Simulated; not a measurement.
# CuF2: relaxing cell and atoms at 20 GPa, part 2 of 2

Aim: in CuF2, a database structure at a slightly changed volume, relax cell and atoms at 20 GPa, then read levels, charges and fields where it ends.

DFT, r2SCAN, collinear spin, plane waves, PAW. Relaxing cell and atoms at 20 GPa. Earlier steps stand in the parts before.

### Step 7. Fields in real space

Maps in the plane spanned by a and b at height 0.500 along c (axes of the input's cell), one cell: a runs left to right (13 points from zero), b bottom to top (25 points), 90° apart. These are the smooth PAW fields, not the true ones near the nuclei.

Valence density. Ten steps from '0' (0.02 e/Å³) to '9' (49.70 e/Å³), finer at the low end (step k begins (100^(k/10) - 1)/99 of the way up):
```
0146520000000
0257631000000
0135421000000
0012212210000
0000136641000
0000159951000
0000158851000
0000024421100
0000001123421
0000000135641
0000000036752
0011100024431
0134420001110
0257630000000
0146531000000
0124321100000
0001124420000
0000158851000
0000159951000
0000136631000
0000012212210
0000000124531
0000000136752
0000000025641
0023210012320
```

Spin density. Values in e/Å³, 25 rows by 13 columns:
```
 0.00  0.01  0.04  0.11  0.00  0.00  0.00  0.00  0.00  0.00  0.00  0.01  0.00
 0.00  0.00 -0.01  0.02  0.18  0.02  0.00  0.00  0.00  0.00  0.00  0.00  0.00
 0.00  0.00  0.00  0.12  0.10 -0.01  0.00  0.00  0.00  0.00  0.00  0.00  0.00
 0.00  0.00  0.00  0.01 -0.01  0.05  0.14 -0.01 -0.01  0.00  0.00  0.00  0.00
 0.00  0.00  0.00  0.00  0.01  0.42  1.07  0.30  0.03  0.00  0.00  0.00  0.00
 0.00  0.00  0.00  0.00 -0.01  0.26  2.61  2.18  0.11 -0.01  0.00  0.00  0.00
 0.00  0.00  0.00  0.00 -0.01  0.07  1.08  1.97  0.44  0.01  0.00  0.00  0.00
 0.00  0.00  0.00  0.00  0.00  0.00  0.03  0.43  0.22  0.00  0.00  0.00  0.00
 0.00  0.00  0.00  0.00  0.00  0.00  0.00  0.02 -0.01  0.01  0.04  0.00  0.00
 0.00  0.00  0.00  0.00  0.00  0.00  0.00  0.00  0.01  0.23  0.14 -0.01  0.00
 0.00  0.00  0.00  0.00  0.00  0.00  0.00  0.00  0.01  0.04  0.04  0.03  0.01
 0.00  0.01  0.01  0.01  0.00  0.00  0.00  0.00  0.00  0.00  0.05  0.03  0.01
 0.00  0.01  0.03  0.05  0.00  0.00  0.00  0.00  0.00  0.00  0.01  0.01  0.01
 0.00  0.01  0.03  0.04  0.04  0.01  0.00  0.00  0.00  0.00  0.00  0.00  0.00
 0.00  0.00 -0.01  0.15  0.23  0.01  0.00  0.00  0.00  0.00  0.00  0.00  0.00
 0.00  0.00  0.00  0.04  0.01 -0.01  0.02  0.00  0.00  0.00  0.00  0.00  0.00
 0.00  0.00  0.00  0.00  0.00  0.23  0.45  0.03  0.00  0.00  0.00  0.00  0.00
 0.00  0.00  0.00  0.00  0.01  0.44  2.00  1.10  0.06 -0.01  0.00  0.00  0.00
 0.00  0.00  0.00  0.00 -0.01  0.11  2.17  2.59  0.27  0.00  0.00  0.00  0.00
 0.00  0.00  0.00  0.00  0.00  0.03  0.29  1.05  0.42  0.01  0.00  0.00  0.00
 0.00  0.00  0.00  0.00  0.00 -0.01 -0.01  0.13  0.04 -0.01  0.01  0.00  0.00
 0.00  0.00  0.00  0.00  0.00  0.00  0.00  0.00 -0.01  0.11  0.13  0.00  0.00
 0.00  0.00  0.00  0.00  0.00  0.00  0.00  0.00  0.02  0.18  0.01 -0.01  0.00
 0.00  0.00  0.01  0.00  0.00  0.00  0.00  0.00  0.00  0.00  0.11  0.04  0.01
 0.00  0.01  0.02  0.02  0.00  0.00  0.00  0.00  0.00  0.00  0.02  0.02  0.01
```

Atoms within 0.2 Å of the plane, in fractions of a and b: Cu at (0.50, 0.25), Cu at (0.50, 0.75), F at (0.25, 0.43), F at (0.25, 0.93), F at (0.75, 0.07), F at (0.75, 0.57).

Along short contacts, where the density is least:

| contact | length (Å) | minimum at (fraction) | density (e/Å³) | ELF |
| --- | --- | --- | --- | --- |
| Cu2–F9 | 1.846 | deep in a PAW sphere | – | – |

```
fraction  Cu2–F9
     0.2    19.2
     0.3    5.03
     0.4    1.31
     0.5   0.704
     0.6    1.15
     0.7    2.79
     0.8    6.71
```

(Smooth valence density in e/Å³ at fractions of each contact.)

### Step 8. Outcome

What follows sums up all 2 parts.

| quantity | value |
| --- | --- |
| moves | 12 |
| largest move | 0.31 Å (F) |
| space group (0.01 Å), before / after | P2_1/c / P2_1/c |
| cell | a = 4.422 Å, b = 8.361 Å, c = 3.175 Å, α = 90.00°, β = 98.05°, γ = 90.00° |
| volume | 9.69 Å³/atom (-17.0 %) |
| pressure at the end | 20.03 GPa |
| gap (mesh) | 1.05 eV, indirect |
| least direct gap | 1.23 eV |
| Bader charges | Cu +1.43, F -0.71 e |
| net moment | 0.00 μB per cell |
| largest moment | 0.75 μB on Cu (Bader basin) |

What this shows: The volume shrank by 17.0 %, and the largest move of an atom is 0.31 Å apart from the change of the cell. There is a gap of 1.05 eV, with the least direct gap at 1.23 eV; within 0.7 eV of the edges the states project mainly on Cu d (75 %) and F p (22 %) below and Cu d (74 %) and F p (23 %) above. Gaps from semilocal functionals tend to lie below the measured ones. Cu loses most charge (+1.43 e on average) and F gains most (-0.71 e). The moments, up to 0.75 μB on Cu, are compensated: the net moment is 0.00 μB per cell against 3.68 μB of absolute spin density.

Keep in mind: the program displaced the start to leave a saddle point; one start, so the state may not be the lowest.

Run time: the run behind this (12 atoms in its input) took 14 min on 2 threads of Intel Xeon 6975P-C (Granite Rapids), with a peak memory of 1.2 GiB. The command was `dft run input.yaml --threads 2 --pin off --max-ram 4096MiB --backend cpu --events-out ev --progress --plain --runs-dir out`. The host was shared, and the program was a development build.
